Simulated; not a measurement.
**¹⁷O NMR of the central transition in CeSiO4**

Cell: an entry of the Crystallography Open Database (COD), atoms as given.

Space group I4_1/amd:1 (No. 141); a = 6.9564, c = 6.1953 Å.

```csv
site,Wyckoff,site symmetry,x,y,z
Ce,4a,-4m2,0.0000,0.5000,0.2500
Si,4b,-4m2,0.5000,0.0000,0.2500
O,16h,.m.,0.5000,0.3202,0.8239
```

One atom of each set is listed; the run and its k-mesh use a cell of 12 atoms with edges of 5.81, 5.81, 5.81 Å.

Computed with an electronic-structure code: DFT, PBE, plane waves and PAW (field gradients read without the response of the frozen cores, which leaves them typically 4 to 6 % off), scalar-relativistic, 420 eV cutoff, Γ-centred 5×5×5 k-points, Fermi–Dirac smearing 0.02 eV.

¹⁷O has I = 5/2 and Q = -25.58 mb (Pyykkö 2018); at 28.2 T its Larmor frequency is ν₀ = 162.8 MHz. Only the quadrupole interaction is simulated: positions count from each site's isotropic chemical shift, and J coupling is left out, as are shift anisotropy and dipolar coupling, which fast spinning averages.

Question: Simulate the second-order pattern (fast magic-angle spinning, Gaussian broadening 0.03 kHz) of site O (1 Si at 1.66 Å, 2 Ce at 2.27–2.36 Å).

Answer: The calculation gives C_Q = -3.02 MHz and η = 0.34, so ν_Q = 0.454 MHz and the centre of gravity lies at -2.15 ppm (-0.350 kHz).

(offset (kHz), height): (-0.8949, 0), (-0.8563, 5), (-0.8178, 9), (-0.7792, 9), (-0.7406, 10), (-0.7020, 10), (-0.6635, 11), (-0.6249, 26), (-0.5863, 42), (-0.5477, 50), (-0.5092, 74), (-0.4706, 100), (-0.4320, 76), (-0.3934, 68), (-0.3549, 67), (-0.3163, 69), (-0.2777, 75), (-0.2391, 96), (-0.2006, 100), (-0.1620, 73), (-0.1234, 62), (-0.0848, 54), (-0.0463, 19), (-0.0077, 0)

At O V_zz points along its shortest bond, to Si (within 5°).

At this cell the PBE pressure is 6 GPa, so with PBE the cell would grow if it were relaxed. The largest force is 1.1 eV/Å, so the atoms aren't at the calculated equilibrium and relaxing them would move these values. Without spin–orbit coupling the gradients at and beside Ce can be off by some per cent, at some sites by more.

The run took 7.1 s of wall time (7.1 s of CPU time) and 0.52 GiB at its peak, on 1 thread of Intel Xeon 6975P-C (Granite Rapids) (x86_64; 16 cores open to the job, memory cap 3.0 GiB, no GPU), a shared host with a load of 0.5 a core.
